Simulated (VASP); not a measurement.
# TiSi (Cmmm) in VASP: further runs

Runs on TiSi. Level: PBE. Tasks: single point.

Program: VASP 6.6.1. These are calculated values, not measurements. Logs are shortened: lines on timing, memory, paths and dates and some standing lists are left out, and cuts for length are marked.

## Step 1: The crystal as given

Symmetry: Cmmm, No. 65, orthorhombic system. Conventional cell: a = 3.632 Å, b = 4.235 Å, c = 3.804 Å, α = 90.00°, β = 90.00°, γ = 90.00°. Around Ti (site symmetry mmm) lie 8 Si at 2.63 to 2.85 Å and 4 Ti at 2.79 Å. Si (site symmetry mmm) is surrounded by 8 Ti at 2.63 to 2.85 Å and 4 Si at 2.79 Å.

The cell comes from a database or a generator and needn't be the stable form of this composition.

## Step 2: Single point, PBE

INCAR reads:

```
ADDGRID = F ; ALGO = Normal
EDIFF = 1E-6 ; ENCUT = 460
GGA = PE ; ISIF = 2
ISMEAR = -1 ; LASPH = T
LCHARG = F ; LREAL = Auto
LWAVE = F ; NELM = 100
PREC = Accurate ; SIGMA = 0.15
```

KPOINTS reads:

```
k-points
0
Gamma
  12 12 9
```

POSCAR reads:

```
TiSi
1.0
    1.8161780000     -2.1176240000      0.0000000000
    1.8161780000      2.1176240000      0.0000000000
    0.0000000000      0.0000000000      3.8039340000
Ti Si
1 1
Direct
    0.4834930000      0.4984350000      0.0139910000
   -0.0019200000      0.0131110000      0.5008130000
```

Potentials or basis: VASP PAW PBE potentials, release 64 (Ti_sv, Si).

On the command line:

```console
$ cat potpaw_PBE.64/Ti_sv/POTCAR potpaw_PBE.64/Si/POTCAR > POTCAR
$ mpirun -np 1 vasp_std > vasp.out
```

OUTCAR:

```text
EDIFF = 1E-6
   ENCUT = 460
   GGA = PE
   ISIF = 2
   ISMEAR = -1
   LASPH = T
   LREAL = Auto
   NELM = 100
   PREC = Accurate

 Found    650 irreducible k-points:

 Following reciprocal coordinates:
            Coordinates               Weight
  0.000000  0.000000  0.000000      1.000000
  0.083333 -0.000000  0.000000      2.000000
 -0.000000  0.083333  0.000000      2.000000
  0.166667 -0.000000  0.000000      2.000000
 -0.000000  0.166667  0.000000      2.000000
  0.250000 -0.000000  0.000000      2.000000
   k-points           NKPTS =    650   k-points in BZ     NKDIM =    650   number of bands    NBANDS=     12
   number of dos      NEDOS =    301   number of ions     NIONS =      2
   total plane-waves  NPLWV =  11200
   dimension x,y,z NGX =    20 NGY =   20 NGZ =   28
   dimension x,y,z NGXF=    40 NGYF=   40 NGZF=   56
   ions per type =               1   1
   NGX,Y,Z   is equivalent  to a cutoff of  11.92, 11.92, 12.24 a.u.
   NGXF,Y,Z  is equivalent  to a cutoff of  23.84, 23.84, 24.47 a.u.
 SYSTEM =  unknown system
   PREC   = accura    normal or accurate (medium, high low for compatibility)
   ISTART =      0    job   : 0-new  1-cont  2-samecut
   ICHARG =      2    charge: 1-file 2-atom 10-const
   ISPIN  =      1    spin polarized calculation?
   LNONCOLLINEAR =      F non collinear calculations
   LSORBIT =      F    spin-orbit coupling
   LASPH  =      T    aspherical Exc in radial PAW
   ENCUT  =  460.0 eV  33.81 Ry    5.81 a.u.   4.88  4.88  6.65*2*pi/ulx,y,z
   NELM   =    100;   NELMIN=  2; NELMDL= -5     # of ELM steps
   EDIFF  = 0.1E-05   stopping-criterion for ELM
   LREAL  =      T    real-space projection
   EDIFFG = 0.1E-04   stopping-criterion for IOM
   NSW    =      0    number of steps for IOM
[... 5 lines left out ...]
   TEBEG  =    0.0;   TEEND  =   0.0 temperature during run
   PSTRESS=    0.0 pullay stress
   NELECT =      16.0000    total number of electrons
   NUPDOWN=      -1.0000    fix difference up-down
   EMIN   =  10.00;   EMAX   =-10.00  energy-range for DOS
   EFERMI =   0.00;   METHOD = LEGACY
   ISMEAR =    -1;   SIGMA  =   0.15  broadening in eV -4-tet -1-fermi 0-gaus
   EFERMI_NEDOS =   21; number of points for ismear=-14 and -15
   IALGO  =     38    algorithm
   IMIX   =      4    mixing-type and parameters
     AMIX     =   0.40;   BMIX     =  1.00
     AMIX_MAG =   1.60;   BMIX_MAG =  1.00
  volume/ion in A,a.u.               =      14.63        98.73
  Fermi-wavevector in a.u.,A,eV,Ry     =   1.338725  2.529824 24.384157  1.792185
  Thomas-Fermi vector in A             =   2.467173
   LORBIT       =      0    0 simple, 1 ext, 2 COOP (PROOUT), +10 PAW based schemes
   GGA     = PE    functional components
   LHFCALC =     F    Hartree Fock is set to
   AEXX    =    0.0000 exact exchange contribution
   IVDW    =     0    specifies the selected vdW correction
   LEPSILON=     F    determine dielectric tensor
   LRPA    =     F    only Hartree local field effects (RPA)
 non-spin polarized calculation
  energy-cutoff  :      460.00
  volume of cell :       29.26
 maximum number of plane-waves:       672
   NGX =  9   NGY =  9   NGZ = 13

 number of electron      16.0000003 magnetization

 Free energy of the ion-electron system (eV)
  ---------------------------------------------------
  ext. energy  EPLUGINS =         0.00000000
  ---------------------------------------------------
  free energy    TOTEN  =       -14.34471261 eV

  energy without entropy =      -14.25197060  energy(sigma->0) =      -14.29834161

 E-fermi :  10.1202     XC(G=0): -11.7293

 val. band max:       10.1196000159   @ k =   0.5000   0.2500   0.3333
 cond. band min:      10.1229423186   @ k =   0.2500  -0.4167  -0.3333
 fundamental gap:      0.0033423027
 Fermi energy:        10.1202023425

 k-point     1 :       0.0000    0.0000    0.0000
  band No.  band energies     occupation
      1     -46.5803      2.00000
      2     -22.9857      2.00000
      3     -22.5800      2.00000
      4     -22.4733      2.00000
      5      -1.5987      2.00000
      6       7.6925      2.00000
      7       8.4807      1.99996
      8       8.9871      1.99895
      9      11.7764      0.00003
     10      12.4571      0.00000
     11      13.0255      0.00000
     12      15.2953      0.00000

 k-point     2 :       0.0833   -0.0000    0.0000
  band No.  band energies     occupation
      1     -46.5756      2.00000
      2     -22.9809      2.00000
      3     -22.6000      2.00000
      4     -22.4889      2.00000
      5      -1.4592      2.00000
      6       7.7955      2.00000
      7       8.3905      1.99998
      8       8.9839      1.99897
      9      11.9027      0.00001
     10      12.4828      0.00000
     11      12.8592      0.00000
     12      14.4902      0.00000

 k-point     3 :      -0.0000    0.0833    0.0000
  band No.  band energies     occupation
      1     -46.5756      2.00000
      2     -22.9809      2.00000
      3     -22.6000      2.00000
      4     -22.4889      2.00000
      5      -1.4592      2.00000
      6       7.7955      2.00000
      7       8.3905      1.99998
      8       8.9839      1.99897
      9      11.9027      0.00001
     10      12.4828      0.00000
     11      12.8592      0.00000
     12      14.4902      0.00000

 k-point     4 :       0.1667   -0.0000    0.0000
  band No.  band energies     occupation
      1     -46.5630      2.00000
      2     -22.9680      2.00000
      3     -22.6816      2.00000
      4     -22.5037      2.00000
      5      -1.0461      2.00000
      6       7.9722      2.00000
      7       8.2241      1.99999
      8       8.8308      1.99963
      9      12.1631      0.00000
     10      12.5098      0.00000
     11      12.6275      0.00000
     12      13.1073      0.00000

 k-point     5 :      -0.0000    0.1667    0.0000
  band No.  band energies     occupation
      1     -46.5630      2.00000
      2     -22.9680      2.00000
      3     -22.6816      2.00000
      4     -22.5037      2.00000
      5      -1.0461      2.00000
      6       7.9723      2.00000
      7       8.2241      1.99999
      8       8.8308      1.99963
      9      12.1631      0.00000
     10      12.5098      0.00000
     11      12.6275      0.00000
     12      13.1074      0.00000

 k-point     6 :       0.2500   -0.0000    0.0000
  band No.  band energies     occupation
      1     -46.5456      2.00000
      2     -22.9502      2.00000
      3     -22.8126      2.00000
      4     -22.5023      2.00000
      5      -0.3732      2.00000
      6       7.6760      2.00000
      7       7.8769      2.00000
      8       8.7124      1.99983
      9      12.1451      0.00000
     10      12.3222      0.00000
     11      12.4971      0.00000
     12      13.1965      0.00000

 [... further k-points ...]
[... 5 lines left out ...]
  --------------------------------------------------------------------------------------
  -------------------------------------------------------------------------------------
  Total        0.1197660     -0.0139286      0.1030398      0.0038980     -0.0013132     -0.0773056
  in kB        6.5580403     -0.7626874      5.6421586      0.2134456     -0.0719048     -4.2330296
  external PRESSURE =       3.8125038 kB  Pullay stress =       0.0000000 kB

 VOLUME and BASIS-vectors are now :
 -----------------------------------------------------------------------------
  energy-cutoff  :      460.00
  volume of cell :       29.26
      direct lattice vectors                 reciprocal lattice vectors
     1.816178000 -2.117624000  0.000000000     0.275303412 -0.236113682  0.000000000
     1.816178000  2.117624000  0.000000000     0.275303412  0.236113682  0.000000000
     0.000000000  0.000000000  3.803934000     0.000000000  0.000000000  0.262885739

 POSITION                                       TOTAL-FORCE (eV/Angst)
 -----------------------------------------------------------------------------------
      1.78336      0.03164      0.05322         0.332550     -0.000334     -0.413988
      1.83650     -2.08579      1.90506        -0.332550      0.000334      0.413988
 -----------------------------------------------------------------------------------
    total drift:                                0.002663     -0.003041     -0.000828

  FREE ENERGIE OF THE ION-ELECTRON SYSTEM (eV)
  ---------------------------------------------------
  free  energy   TOTEN  =       -14.3447126120 eV

  energy  without entropy=      -14.2519705981  energy(sigma->0) =      -14.29834161
```

Wall time 100 s (1 thread of Intel Xeon 6975P-C (Granite Rapids), shared host); peak memory 0.22 GiB.

The run converged, but some of its settings lie outside the range that counts as converged, so its numbers aren't taken as properties of the crystal.

What came out:

```
Free energy            : -14.3447 eV
Pressure               : 0.4 GPa
Largest force          : 0.531 eV/Å
Band gap on the k mesh : none (metal or under the smearing width)
```

## Step 3: Single point, PBE

INCAR reads:

```
ADDGRID = F ; ALGO = Normal
EDIFF = 0.01 ; ENCUT = 460
GGA = PE ; ISIF = 2
ISMEAR = -1 ; LASPH = T
LCHARG = F ; LREAL = F
LWAVE = F ; NELM = 100
PREC = Accurate ; SIGMA = 0.15
```

KPOINTS is that of step 2.

POSCAR reads:

```
TiSi
1.0
    1.8161780000     -2.1176240000      0.0000000000
    1.8161780000      2.1176240000      0.0000000000
    0.0000000000      0.0000000000      3.8039340000
Ti Si
1 1
Direct
    0.5000000000      0.5000000000      0.0000000000
    0.0000000000      0.0000000000      0.5000000000
```

Potentials or basis: VASP PAW PBE potentials, release 64 (Ti_sv, Si).

On the command line:

```console
$ cat potpaw_PBE.64/Ti_sv/POTCAR potpaw_PBE.64/Si/POTCAR > POTCAR
$ mpirun -np 1 vasp_std > vasp.out
```

Wall time 14 s (1 thread of Intel Xeon 6975P-C (Granite Rapids), shared host); peak memory 0.19 GiB.

The run converged, but some of its settings lie outside the range that counts as converged, so its numbers aren't taken as properties of the crystal.

What came out:

```yaml
Free_energy: -14.3626 eV
Pressure: -2.3 GPa
Band_gap_on_the_k_mesh: none (metal or under the smearing width)
```

## Step 4: Single point, PBE

INCAR is that of step 3.

KPOINTS is that of step 3.

POSCAR reads:

```
TiSi
1.0
    1.8161780000     -2.1176240000      0.0000000000
    1.8161780000      2.1176240000      0.0000000000
    0.0000000000      0.0000000000      3.8039340000
Ti Si
1 1
Direct
    0.4834930000      0.4984350000      0.0139910000
   -0.0019200000      0.0131110000      0.5008130000
```

On the command line:

```console
$ cat potpaw_PBE.64/Ti_sv/POTCAR potpaw_PBE.64/Si/POTCAR > POTCAR
$ mpirun -np 1 vasp_std > vasp.out
```

Run time: 40 s. Hardware: 1 thread of Intel Xeon 6975P-C (Granite Rapids), shared host; peak memory 0.31 GiB.

The run converged, but some of its settings lie outside the range that counts as converged, so its numbers aren't taken as properties of the crystal.

Results:

- Free energy: -14.3435 eV
- Pressure: -1.9 GPa
- Largest force: 0.531 eV/Å
- Band gap on the k mesh: none (metal or under the smearing width)

## Step 5: Single point, PBE

INCAR: that of step 4 with these lines changed.

```diff
@@ -1,3 +1,3 @@
 ADDGRID = F ; ALGO = Normal
-EDIFF = 0.01 ; ENCUT = 460
+EDIFF = 0.001 ; ENCUT = 460
 GGA = PE ; ISIF = 2
```

KPOINTS is that of step 4.

POSCAR reads:

```
TiSi
1.0
    1.8161780000     -2.1176240000      0.0000000000
    1.8161780000      2.1176240000      0.0000000000
    0.0000000000      0.0000000000      3.8039340000
Ti Si
1 1
Direct
    0.5000000000      0.5000000000      0.0000000000
    0.0000000000      0.0000000000      0.5000000000
```

On the command line:

```console
$ cat potpaw_PBE.64/Ti_sv/POTCAR potpaw_PBE.64/Si/POTCAR > POTCAR
$ mpirun -np 1 vasp_std > vasp.out
```

Run time: 16 s. Hardware: 1 thread of Intel Xeon 6975P-C (Granite Rapids), shared host; peak memory 0.18 GiB.

The run converged, but some of its settings lie outside the range that counts as converged, so its numbers aren't taken as properties of the crystal.

What came out:

| Quantity | Value |
| --- | --- |
| Free energy | -14.3632 eV |
| Pressure | -0.4 GPa |
| Band gap on the k mesh | none (metal or under the smearing width) |

## Step 6: Single point, PBE

INCAR is that of step 5.

KPOINTS is that of step 5.

POSCAR reads:

```
TiSi
1.0
    1.8161780000     -2.1176240000      0.0000000000
    1.8161780000      2.1176240000      0.0000000000
    0.0000000000      0.0000000000      3.8039340000
Ti Si
1 1
Direct
    0.4834930000      0.4984350000      0.0139910000
   -0.0019200000      0.0131110000      0.5008130000
```

Potentials or basis: VASP PAW PBE potentials, release 64 (Ti_sv, Si).

On the command line:

```console
$ cat potpaw_PBE.64/Ti_sv/POTCAR potpaw_PBE.64/Si/POTCAR > POTCAR
$ mpirun -np 1 vasp_std > vasp.out
```

It took 45 s on 1 thread of Intel Xeon 6975P-C (Granite Rapids), shared host; peak memory 0.31 GiB.

These settings aren't checked as converged: the numbers below hold their error.

What came out:

```yaml
Free_energy: -14.3441 eV
Pressure: -0.1 GPa
Largest_force: 0.530 eV/Å
Band_gap_on_the_k_mesh: none (metal or under the smearing width)
```

## Step 7: For comparison

An earlier run on the cell as given: functional PBEsol; potentials or basis VASP PAW PBE potentials, release 64 (Ti_sv, Si); cutoff 520 eV; k mesh 10 × 10 × 7; occupations fermi-dirac, width 0.05 eV; no spin polarisation.

- Pressure: -4.3 GPa
- Band gap on the k mesh: none (metal or under the smearing width)
